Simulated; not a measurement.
Set up this calculation, as the native input.

- Task: single point
- Functional: PBE
- Potentials or basis: built-in PAW
- Cutoff: 420 eV (not typed: the program's choice for these potentials)
- k mesh: 7 × 7 × 4
- Occupations: fermi-dirac, width 0.05 eV
- Spin: no spin polarisation

The system is BiTeBr.

```
Bi Te Br
1.0
     4.30963    0.00000    0.00000
    -2.15481    3.73224    0.00000
     0.00000    0.00000    6.80777
Bi Te Br
1 1 1
Cartesian
  -0.0138 -0.0087 0.0468
  0.0080 2.4941 1.7848
  2.1451 1.2616 4.9189
```

The cell is a database's computed one.

The cell isn't the ideal one: atoms moved at random, drawn with an rms of 0.05 Å.

One way to write it, as run:

input.yaml

```yaml
crystal:
  lattice:
    - [4.3096251506, 0.0, 0.0]
    - [-2.1548125753, 3.7322448612, 0.0]
    - [0.0, 0.0, 6.80777322]
  atoms:
    - { symbol: Bi, position: [-0.004365, -0.002343, 0.006874] }
    - { symbol: Te, position: [0.335994, 0.668269, 0.262177] }
    - { symbol: Br, position: [0.666753, 0.338014, 0.722535] }
hamiltonian:
  xc: pbe
  pseudopotentials: { kind: paw }
kpoints:
  mp_grid: { grid: [7, 7, 4] }
scf:
  occupations: { method: fermi_dirac, width: 0.05 }
output:
  forces: true
  stress: true
  eigenvalues: true
```

Potentials or basis: built-in PAW.

Launch:

```console
$ dft run input.yaml --threads 2 --pin off --max-ram 5120MiB --backend cpu --events-out ev --progress --plain --runs-dir out
```

Results of the run:

The pressure is 0.4 GPa and the largest force is 0.237 eV/Å. The band gap on the k mesh is 1.25 eV, direct.

Caveat: odd divisions of the mesh miss points on the zone boundary, where band edges often lie, so the gap on the mesh can be too wide; spin-orbit coupling is left out, which as a rule narrows the gap of such compounds by several tenths of an eV.

It took 13 s on 2 threads of Intel(R) Xeon(R) Processor @ 2.70GHz, with other jobs on the host, peak memory 0.51 GiB.
